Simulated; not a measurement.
# GaAs: equation of state with r2SCAN

Crystal: GaAs.

```
As Ga
1.0
     3.99359    0.00000    0.00000
    -1.99680    3.45855    0.00000
     0.00000    0.00000    6.58611
As Ga
2 2
Direct
  0.66667 0.33333 0.87402
  0.33333 0.66667 0.37402
  0.66667 0.33333 0.49998
  0.33333 0.66667 0.99998
```

Measurements of this composition are mostly on another form, of space group No. 216.

```
Program             : unnamed code
Task                : equation of state
Functional          : r2SCAN
Potentials or basis : all-electron LAPW, scalar-relativistic
Basis error allowed : 0.002 eV/atom
k mesh              : 8 × 8 × 4
Occupations         : fermi-dirac, width 0.05 eV
Spin                : no spin polarisation
```

```yaml
Equilibrium_volume: 22.76 Å³/atom
Bulk_modulus_at_fixed_shape_and_positions: 72 GPa
Pressure_derivative_of_the_bulk_modulus: 4.6
```

Energy against volume, from the lowest point:
```
volume (Å³/atom)  energy (meV/atom)
          21.377              21.21
          21.832               9.17
          22.287               2.29
          22.742               0.00
          23.197               1.84
          23.652               7.32
          24.106              16.15
```

All runs of the series together: 5.4 min on 2 threads of Arm Neoverse V1, on a shared host.

Caveat: the cell was scaled at fixed shape and fractional positions, which overstates the stiffness of a crystal with free parameters, most of all of layers and chains.
